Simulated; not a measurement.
Runs of the program on KCl. It takes space group Pm-3m (No. 221, cubic). Conventional cell: a = 3.839 Å, b = 3.839 Å, c = 3.839 Å, α = 90.00°, β = 90.00°, γ = 90.00°. Around K (site symmetry m-3m) lie 8 Cl at 3.32 Å. Around Cl (site symmetry m-3m) lie 8 K at 3.32 Å. Measurements of this composition are mostly on another form, of space group No. 225.

```tsv
task	level	cutoff (eV)	basis error allowed	gap on the mesh (eV)	pressure (GPa)
band structure	LDA	125	0.001 eV/atom	4.39	-3.1
single point	PBEsol	125	0.001 eV/atom	4.64	-1.4
band structure	PBEsol	125	0.001 eV/atom	4.64	-1.4
band structure	r2SCAN	125	0.001 eV/atom	(a)	-1.1
```

Alike in all rows: potentials or basis all-electron LAPW, scalar-relativistic; no spin polarisation; cell as given; k mesh 7 × 7 × 7; smearing fermi-dirac 0.05 eV.

Question: Fill in the values left out.

Answer: (a) 5.57.

Caveats: an odd mesh through Γ misses points on the zone boundary, where band edges often lie (some runs).

Time and hardware: 4 timed runs behind this (inputs of 2 atoms) needed 4.7 to 6.7 s of wall time each, on one thread of Arm Neoverse N1 or Arm Neoverse V1. The hosts were shared with other jobs. The program was a development build.
